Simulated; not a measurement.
Here is a calculation.

Contents of input.yaml:

```yaml
crystal:
  lattice:
    - [3.98, 0.0, 0.0]
    - [0.0, 3.98, 0.0]
    - [0.0, 0.0, 3.98]
  atoms:
    - { symbol: Tl, position: [0.0, 0.0, 0.0] }
    - { symbol: Br, position: [0.5, 0.5, 0.5] }
hamiltonian:
  xc: pbe0
  pseudopotentials: { kind: paw }
kpoints:
  mp_grid: { grid: [4, 4, 4] }
scf:
  occupations: { method: fermi_dirac, width: 0.05 }
output:
  forces: true
  stress: true
relax:
  f_tol: 0.01
  max_steps: 40
  cell: { stress_tol: 0.05 }
```

Potentials or basis: built-in PAW.

Launch:

```sh
$ dft run input.yaml --threads 2 --pin off --max-ram 5632MiB --backend cpu --events-out ev --progress --plain --runs-dir out
```

Q: What does it give for the band gap on the k mesh?

A: 3.30 eV, direct.

Q: Estimate the space group after relaxing (to 0.05 Å).

A: Pm-3m (No. 221).

Q: Estimate the relaxed volume.

A: 32.77 Å³/atom.

Final structure:
```cif
data_structure
_symmetry_space_group_name_H-M 'P 1'
_symmetry_Int_Tables_number 1
_cell_length_a 4.0319
_cell_length_b 4.0319
_cell_length_c 4.0319
_cell_angle_alpha 90.000
_cell_angle_beta 90.000
_cell_angle_gamma 90.000
_cell_volume 65.55
loop_
_atom_site_label
_atom_site_type_symbol
_atom_site_fract_x
_atom_site_fract_y
_atom_site_fract_z
_atom_site_occupancy
Tl1 Tl 0.00000 0.00000 0.00000 1
Br1 Br 0.50000 0.50000 0.50000 1
```

Caveat: the plane-wave basis is chosen anew once the cell has moved, so the energies of steps on either side of that aren't comparable; spin-orbit coupling is left out, which as a rule narrows the gap of such compounds by several tenths of an eV; the PAW data sets come from PBE, with cores solved anew for the run's functional, which leaves a small shift of forces and pressure. Zero-point motion and thermal expansion aren't in these numbers.

Run time: the PBE0 cell relaxation behind this (2 atoms in its input) took 2.4 min on 2 threads of Intel Xeon at 2.5 GHz (Skylake/Cascade Lake), with a peak memory of 0.92 GiB. The host was shared, and the program was a development build.
